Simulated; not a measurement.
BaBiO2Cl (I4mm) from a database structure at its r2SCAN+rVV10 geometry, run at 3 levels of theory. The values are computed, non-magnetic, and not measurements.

The PBE+SOC input:
```yaml
crystal:
  lattice:
    - [-2.0041493845, 2.0041493845, 6.5667183492]
    - [2.0041493845, -2.0041493845, 6.5667183492]
    - [2.0041493845, 2.0041493845, -6.5667183492]
  atoms:
    - { symbol: Ba, position: [0.8646685531, 0.8646685531, 0.0] }
    - { symbol: Bi, position: [0.1668736052, 0.1668736052, 0.0] }
    - { symbol: Cl, position: [0.488789535, 0.488789535, 0.0] }
    - { symbol: O, position: [0.7398336534, 0.2398336534, 0.5] }
    - { symbol: O, position: [0.2398336534, 0.7398336534, 0.5] }
kpoints:
  mp_grid: { grid: [10, 10, 10] }
  band_path:
    path:
      - [0.0, 0.0, 0.0]
      - [0.0, 0.0, 0.5]
      - [0.25, 0.25, 0.25]
      - [0.0, 0.5, 0.0]
      - [0.5, 0.5, -0.5]
      - [0.2732864566, 0.7267135434, -0.2732864566]
      - [-0.2732864566, 0.2732864566, 0.2732864566]
      - [-0.0465729132, 0.0465729132, 0.5]
      - [0.5, 0.5, -0.0465729132]
      - [0.239583, 0.239583, 0.260417]
    npoints: 1
hamiltonian:
  xc: pbe
scf:
  occupations: { method: fixed }
  n_extra_bands: 10
magnetization:
  noncollinear: true
  spin_orbit: true
output:
  forces: true
  stress: true
  eigenvalues: true
```

Main results, then, where recorded, the levels near the gap in eV from the Fermi energy (columns number the bands from 0), one row a point of the path (Γ, X, P, N, M, S, S₀, R, G, X–P (0.96)):
```
Crystal: 5 atoms, lattice volume = 105.504 Å³
Symmetry: 8 space group operations + 8 with time reversal
Magnetic group: BNS 107.228 (UNI 888)
```
```
Basis set: ecut = 420 eV, 2057 PW (Γ), FFT grids on a1+a3, a2+a3, a3
Bands: 54, of which v1, the nominal top of the filled ones, is band 44 counted from 1 (43 counted from 0)
k-points: 102 of 1000 (time reversal used)
Free energy (F): -20611.385789 eV
Fermi energy:    7.323692 eV
--- Forces (eV/Å), atoms counted from 1 ---
  atom   1  Ba      0.00000      0.00000      0.07072
  atom   2  Bi      0.00000      0.00000    -0.46539
  atom   3  Cl      0.00000      0.00000    -0.04254
  atom   4  O       0.00000      0.00000      0.21861
  atom   5  O       0.00000      0.00000      0.21861
--- Stress (GPa, compression-positive) ---
        3.552544       0.000000       0.000000
        0.000000       3.552544       0.000000
        0.000000       0.000000       2.883395
  P = ⅓ Tr σ = 3.3295 GPa (33.295 kbar)
```
```tsv
band_38	band_39	band_40	band_41	band_42	band_43	band_44	band_45	band_46	band_47	band_48	band_49
-0.840	-0.840	-0.626	-0.626	-0.544	-0.544	1.820	1.820	4.878	4.878	5.512	5.512
-1.567	-1.567	-0.735	-0.735	0.000	0.000	3.815	3.815	4.962	4.962	5.347	5.347
-1.534	-1.534	-0.735	-0.735	0.000	0.000	3.815	3.815	4.963	4.963	5.316	5.316
-1.245	-1.245	-0.831	-0.831	-0.227	-0.227	3.592	3.592	4.411	4.411	5.767	5.767
-0.814	-0.814	-0.658	-0.658	-0.571	-0.571	1.686	1.686	4.638	4.638	5.336	5.336
-1.237	-1.236	-0.826	-0.820	-0.301	-0.252	3.593	3.647	4.212	4.661	5.738	5.790
-1.237	-1.236	-0.826	-0.820	-0.301	-0.252	3.593	3.647	4.212	4.661	5.738	5.790
-1.539	-1.451	-0.778	-0.773	-0.032	-0.028	3.680	3.960	4.936	4.956	5.346	5.483
-1.539	-1.451	-0.778	-0.773	-0.032	-0.028	3.680	3.960	4.936	4.956	5.346	5.483
-1.534	-1.534	-0.735	-0.735	0.000	0.000	3.815	3.815	4.963	4.963	5.316	5.316
```

PBE+SOC gives an indirect gap of 1.65 eV, from X–P (0.96 of the way from X) to k = (0.400, -1/2, -1/2); the least direct gap is 2.17 eV at k = (0.400, -1/2, -1/2).

r2SCAN. Against the first input these blocks differ (the band path and keys that only write files left aside):
```yaml
hamiltonian:
  xc: r2scan
scf:
  occupations: { method: fixed }
  n_extra_bands: 5
```
(magnetization left out)

```
Basis set: ecut = 500 eV, 2695 PW (Γ), FFT grids on a1+a3, a2+a3, a3
Bands: 27, of which v1, the nominal top of the filled ones, is band 22 counted from 1 (21 counted from 0)
k-points: 102 of 1000 (time reversal used)
Free energy (F): -20601.723546 eV
Fermi energy:    7.068171 eV
--- Forces (eV/Å), atoms counted from 1 ---
  atom   1  Ba      0.00000      0.00000    -0.00600
  atom   2  Bi      0.00000      0.00000      0.01661
  atom   3  Cl      0.00000      0.00000    -0.00370
  atom   4  O       0.00000      0.00000    -0.00346
  atom   5  O       0.00000      0.00000    -0.00346
--- Stress (GPa, compression-positive) ---
        1.066316       0.000000       0.000000
        0.000000       1.066316       0.000000
        0.000000       0.000000       1.123922
  P = ⅓ Tr σ = 1.0855 GPa (10.855 kbar)
```
```tsv
band_19	band_20	band_21	band_22	band_23	band_24
-0.820	-0.592	-0.592	2.359	5.310	6.151
-1.698	-0.693	0.000	4.979	5.012	5.752
-1.653	-0.693	0.000	4.996	4.996	5.724
-1.262	-0.848	-0.194	4.410	4.770	6.356
-0.775	-0.615	-0.615	2.223	5.059	5.839
-1.253	-0.842	-0.242	4.438	4.806	6.433
-1.253	-0.842	-0.242	4.438	4.806	6.433
-1.637	-0.737	-0.030	4.941	5.040	5.823
-1.637	-0.737	-0.030	4.941	5.040	5.823
-1.654	-0.693	0.000	4.995	4.997	5.725
```

The r2SCAN gap is indirect, 2.22 eV (X to M), below the direct gap of 2.84 eV at M. The mean pressure is +1.09 GPa (compression positive), so r2SCAN would enlarge the cell's volume.

DDH-PBE0. Against the first input these blocks differ (the band path and keys that only write files left aside):
```yaml
crystal:
  # lattice and atoms as above
  host: atoms
kpoints:
  mp_grid: { grid: [6, 6, 6] }
hamiltonian:
  xc:
    exchange: pbe
    correlation: pbe
    exx: { coeff: inverse_dielectric }
scf:
  occupations: { method: fixed }
  n_extra_bands: 5
```
(magnetization left out)

```
ε∞ on k-mesh 4×4×4 of a primitive cell: xx 5.0843, yy 5.0843, zz 4.0872; 3/Tr ε∞, of that cell with its empty space = 0.210441537435133
Basis set: ecut = 420 eV, 2057 PW (Γ), FFT grids on a1+a3, a2+a3, a3
Bands: 27, of which v1, the nominal top of the filled ones, is band 22 counted from 1 (21 counted from 0)
k-points: 30 of 216 (time reversal used)
hybrid outer 1: dexx = +1.473e-2 eV, tail = 2.31e-5 eV
hybrid outer 2: dexx = +7.736e-7 eV, tail = 9.76e-9 eV, Δε = 2.08e-3 eV, ΔF = 6.73e-3 eV/Å
Free energy (F): -20569.317632 eV
Fermi energy:    6.205598 eV
--- Forces (eV/Å), atoms counted from 1 ---
  atom   1  Ba      0.00000      0.00000    -0.15347
  atom   2  Bi      0.00000      0.00000      0.22957
  atom   3  Cl      0.00000      0.00000    -0.02974
  atom   4  O       0.00000      0.00000    -0.02315
  atom   5  O       0.00000      0.00000    -0.02315
--- Stress (GPa, compression-positive) ---
        0.733801       0.000000       0.000000
        0.000000       0.733801       0.000000
        0.000000       0.000000       1.054113
  P = ⅓ Tr σ = 0.8406 GPa (8.406 kbar)
```
```tsv
band_19	band_20	band_21	band_22	band_23	band_24
-0.793	-0.646	-0.646	3.581	6.673	7.469
-1.708	-0.541	-0.088	6.287	6.311	7.038
-1.573	-0.540	-0.088	6.299	6.299	7.002
-1.419	-0.956	-0.035	5.692	6.145	7.705
-0.672	-0.661	-0.661	3.414	6.395	7.210
-1.411	-0.947	-0.089	5.721	6.191	7.774
-1.411	-0.947	-0.089	5.721	6.191	7.774
-1.523	-0.591	-0.118	6.236	6.352	7.119
-1.523	-0.591	-0.118	6.236	6.352	7.119
-1.574	-0.540	-0.088	6.299	6.300	7.003
```

With DDH-PBE0 the valence top lies at S₀–Γ (0.39 of the way from S₀) and the conduction bottom at M, 3.41 eV higher; the smallest vertical gap, at M, is 4.07 eV. With the atoms held, the mean pressure is +0.8 GPa (compression positive). The stress of a hybrid is loosely converged here.

Small level splittings and stresses of the hybrids carry the error of their coarser meshes.

Totals of different functionals, or with and without spin-orbit coupling, can't be compared.

Only the levels marked +SOC include spin-orbit coupling.

Cost: 7 timed runs behind this (inputs of 5 atoms) took 12 s to 5.3 min of wall time each (median 63 s), on 4 threads of Arm Neoverse V1. Of these: PBE band structure, 12 s; r2SCAN single point, 19 s; r2SCAN+rVV10 relaxation, 89 s. Launch command: `dft run input.yaml --threads 4 --pin off --max-ram 5529MiB --backend cpu --events-out ev --progress --plain --runs-dir out`. This isn't a like-for-like benchmark. The machines were shared with other jobs. The program was a development build.
